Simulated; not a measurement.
# ZrH2: the cost of one run

Computed with an electronic-structure code (DFT PBEsol, scalar-relativistic, plane waves, PAW, unless a step's input says otherwise).

The COD entry's cell or inner coordinates are ideal or old and differ from later refinements, so a difference from it is no clean test against experiment.

1 further run of the same task is left out (set aside as unsound or not needed).

**1. The system as given**

It takes space group I4/mmm (No. 139, tetragonal). The conventional cell has a = 3.520 Å, b = 3.520 Å, c = 4.449 Å, α = 90.00°, β = 90.00°, γ = 90.00°. Zr (site symmetry 4/mmm) is surrounded by 8 H at 2.08 Å. H (site symmetry -4m2) has 4 Zr at 2.08 Å as nearest neighbours.

As a file:

```cif
data_structure
_symmetry_space_group_name_H-M 'P 1'
_symmetry_Int_Tables_number 1
_cell_length_a 3.3382
_cell_length_b 3.3382
_cell_length_c 3.3382
_cell_angle_alpha 116.363
_cell_angle_beta 116.363
_cell_angle_gamma 96.424
_cell_volume 27.56
loop_
_atom_site_label
_atom_site_type_symbol
_atom_site_fract_x
_atom_site_fract_y
_atom_site_fract_z
_atom_site_occupancy
Zr1 Zr 0.00000 0.00000 0.00000 1
H1 H 0.75000 0.25000 0.50000 1
H2 H 0.25000 0.75000 0.50000 1
```

The structure comes from the Crystallography Open Database.

**2. One atom moved**

The change: atom 3 (H) moved by 0.38 Å.

Input file input.yaml:

```yaml
crystal:
  lattice:
    - [-1.76, 1.76, 2.2245]
    - [1.76, -1.76, 2.2245]
    - [1.76, 1.76, -2.2245]
  atoms:
    - { symbol: Zr, position: [0.0, 0.0, 0.0] }
    - { symbol: H, position: [0.75, 0.25, 0.5] }
    - { symbol: H, position: [0.3510469053, 0.8481974735, 0.5354232955] }
basis:
  ecutwfc: 420
kpoints:
  mp_grid: { grid: [14, 14, 14] }
hamiltonian:
  xc: pbesol
scf:
  occupations: { method: gaussian, width: 0.1 }
output:
  forces: true
  stress: true
  eigenvalues: true
```

The run is started by

```bash
$ dft run input.yaml --threads 1 --pin off --max-ram 1331MiB --backend cpu --events-out ev --progress --plain --runs-dir out
```

**Question.** How long does this run take on 1 thread of an x86-64 CPU, shared host, and how much memory does it need?

About 77 s, with a peak of 0.83 GiB.
